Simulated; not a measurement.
Ba$_{3}$P$_{2}$O$_{8}$: input and output

input.yaml

```yaml
crystal:
  lattice:
    - [5.673888, 0.0, 0.0]
    - [-2.836944, 4.913733, 0.0]
    - [-2.836944, 1.637911, 7.085832]
  atoms:
    - { symbol: Ba, position: [0.0, 0.0, 0.0] }
    - { symbol: Ba, position: [0.2092, 0.7908, 0.6276] }
    - { symbol: Ba, position: [0.7908, 0.2092, 0.3724] }
    - { symbol: P, position: [0.4058, 0.5942, 0.2174] }
    - { symbol: P, position: [0.5942, 0.4058, 0.7826] }
    - { symbol: O, position: [0.33468, 0.66532, 0.00404] }
    - { symbol: O, position: [0.66532, 0.33468, 0.99596] }
    - { symbol: O, position: [0.28852, 0.71148, 0.30494] }
    - { symbol: O, position: [0.28852, 0.2721, 0.30494] }
    - { symbol: O, position: [0.7279, 0.71148, 0.30494] }
    - { symbol: O, position: [0.71148, 0.28852, 0.69506] }
    - { symbol: O, position: [0.2721, 0.28852, 0.69506] }
    - { symbol: O, position: [0.71148, 0.7279, 0.69506] }
  symmetry: { tolerance: 0.0003 }
kpoints:
  mp_grid: { grid: [6, 6, 6], shift: [0, 0, 0] }
  band_path:
    path:
      - [0.0, 0.0, 0.0]
      - [0.0, 0.0, 0.5]
      - [0.59542444, -0.29771222, 0.20228778]
      - [0.70228778, -0.40457556, -0.20228778]
      - [0.5, 0.0, 0.0]
      - [0.0, 0.0, 0.0]
      - [0.70228778, -0.35114389, -0.35114389]
      - [0.64885611, -0.35114389, 0.0]
      - [0.5, -0.5, 0.0]
      - [0.0, 0.0, 0.0]
    npoints: 6
magnetization:
  spin_polarized: false
scf:
  occupations: { method: gaussian, width: 0.1344 }
  lower_state_search: "off"
  max_iter: 200
hamiltonian:
  pseudopotentials: { kind: paw }
  xc: r2scan
basis:
  ecutwfc: 500
  fft_grid_basis: typed
output:
  forces: true
  stress: true
  eigenvalues: true
  populations: true
  elf: true
  write_potential: true
  volumetric_format: npy
  dos:
    e_range: [-12, 8]
    de: 0.05
    projected: { site_lists: { Ba: [Ba], O: [O], P: [P] } }
checkpoint:
  read: saved_state
```

The saved state is an earlier solution for the same cell, perhaps on another mesh. 

Output (shortened):

```
Free energy (F): -23980.1710 eV
Harris-Foulkes:  -23980.1710 eV  (|F-HF|=8.03e-9)
Internal energy: -23980.1710 eV  (E = F + TS)
E sigma→0 (E₀):  -23980.1710 eV
Fermi energy:    9.5466 eV
--- Per-component energies (eV) ---
  E_band       = -186.8887
  E_kinetic    = 2092.5611
  E_local      = -3946.8733  (includes V_loc(G=0)·N_el)
  E_nonlocal   = 604.5775
  E_hartree    = 1418.6120
  E_xc         = -1188.6036
  E_vxc        = -1440.6131  (∫ρ·V_xc dr)
  E_paw        = -18187.5425  (= ΣΔE_a)
  E_vpaw       = -419.3384  (= ΣTr[D̂ρ^β])
  E_aug_tail   = 0.0085  (compensation charges beyond the density's cutoff)
  E_vtau       = 85.5618  (kinetic-family band-sum trace: ∫τ·v_τ [+ j·A + Jᵃ·Aᵃ] dr)
  E_ewald      = -4772.6847
  E_core_change = -0.2260  (= ΣΔE_core)
  E_smearing   =  0.0000  (= −TS)
--- Forces (eV/Å), atoms counted from 1 ---
  atom   1  Ba     0.0000     0.0000     0.0000
  atom   2  Ba     0.0000     0.0000    -0.3128
  atom   3  Ba     0.0000     0.0000     0.3128
  atom   4  P      0.0000     0.0000     3.3788
  atom   5  P      0.0000     0.0000    -3.3788
  atom   6  O      0.0000     0.0000    -0.6717
  atom   7  O      0.0000     0.0000     0.6717
  atom   8  O     -0.1899     0.1097    -1.1364
  atom   9  O      0.0000    -0.2193    -1.1364
  atom  10  O      0.1899     0.1097    -1.1364
  atom  11  O      0.1899    -0.1097     1.1364
  atom  12  O     -0.1899    -0.1097     1.1364
  atom  13  O      0.0000     0.2193     1.1364
--- Stress (GPa, compression-positive) ---
       -2.4101       0.0000       0.0000
        0.0000      -2.4101       0.0000
        0.0000       0.0000      -2.5275
  P = ⅓ Tr σ = -2.4493 GPa (-24.493 kbar)
--- Löwdin populations: 13 sites ---
  site symbol       q [e]
     0     Ba      8.2259
     1     Ba      8.2235
     2     Ba      8.2235
     3      P      2.8738
     4      P      2.8738
     5      O      6.9869
     6      O      6.9869
     7      O      7.0297
     8      O      7.0297
     9      O      7.0297
    10      O      7.0297
    11      O      7.0297
    12      O      7.0297
  spilling = 0.0162 (of n_electrons = 88.0000)
```

Origin: a database entry at a rescaled volume. Caveats: forces this large suggest misplaced atoms in the database entry; atoms or cell far from equilibrium.

Timing: the run behind this (13 atoms in its input) took 48 s of wall time on one thread (processor not recorded). The program was a development build.
